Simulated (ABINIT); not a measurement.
YSb:

```
CELL_PARAMETERS angstrom
0.00000 3.09500 3.09500
3.09500 0.00000 3.09500
3.09500 3.09500 0.00000
ATOMIC_POSITIONS crystal
Sb 0.00000 0.00000 0.00000
Y 0.50000 0.50000 0.50000
```

| Item | Value |
| --- | --- |
| Program | ABINIT 10.8.3 (patched build) |
| Task | relaxation of cell and atoms |
| Functional | PBEsol |
| Potentials or basis | PseudoDojo NC SR PBEsol v0.4.1 standard |
| Cutoff | 1088 eV |
| k mesh | 6 × 6 × 6 |
| Occupations | fermi-dirac, width 0.05 eV |
| Spin | no spin polarisation |

At the start: pressure -2.1 GPa; volume 29.65 Å³/atom.

Q: Where does the relaxation end?

A: Over 4 steps the energy falls by 6.9 meV/atom and the volume is 28.63 Å³/atom (-3.4 %); space group Fm-3m (No. 225, to 0.05 Å).

Step by step:
| step | energy change (eV) | largest force (eV/Å) | pressure (GPa) | volume (Å³) |
| --- | --- | --- | --- | --- |
| 1 | 0.0000 | 0.0000 | -2.11 | 59.29 |
| 2 | -0.0046 | 0.0000 | -1.74 | 58.91 |
| 3 | -0.0138 | 0.0000 | 0.08 | 57.18 |
| 4 | -0.0138 | 0.0000 | 0.00 | 57.25 |

Final structure:
```yaml
crystal:
  lattice:
    - [0.00000, 3.05903, 3.05903]
    - [3.05903, 0.00000, 3.05903]
    - [3.05903, 3.05903, 0.00000]
  atoms:
    - { symbol: Sb, position: [0.00000, 0.00000, 0.00000] }
    - { symbol: Y, position: [0.50000, 0.50000, 0.50000] }
```

Time and hardware: the PBEsol cell relaxation behind this (2 atoms in its input) took 73 s (wall time) on 4 MPI ranks of Arm Neoverse V1. Command: `mpirun --bind-to none -np 4 abinit run.abi > log 2>&1`. The host was shared with other jobs, which can slow a run.
